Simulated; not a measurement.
Free-standing chains of the atoms of AlP, named by their start (strip: triangular double chain, ladder: square double chain); atoms and period are relaxed, and energies count from relaxed bulk AlP (F-43m, 20.87 Å³/atom, gap on the mesh 1.63 eV).

Level of theory: DFT PBE, scalar-relativistic, plane waves, PAW.

Cutoff 420 eV, Gaussian smearing of 0.05 eV, energies at zero smearing, symmetry of each start kept, collinear spin where a moment is listed.

```csv
start,atoms,k mesh,excess energy (eV per host atom),period (Å),gap on the mesh (eV),highest filled level or Fermi level under vacuum (eV)
linear chain,2,1×1×15,1.706,4.224,0.93,5.52
dimerised chain,2,1×1×15,1.706,4.225,0.92,5.51
zigzag chain,2,1×1×17,1.479,3.966,0.78,-
ladder chain,4,1×1×15,0.879,4.165,1.18,-
strip chain,2,1×1×28,1.478,2.500,0,-
```

Zero in every row: size of the moment (μB per cell).

An odd mesh misses points on the zone edge, so a gap read on it can be too wide.

Each run keeps its start's symmetry and one magnetic start, so lower states can exist. Rows stand on unlike meshes and boxes, so starts that end alike can differ by a few hundredths of an eV per atom.

Cost: 5 runs of about 6.3 core-minutes in all, on Arm Neoverse V2 (shared hosts).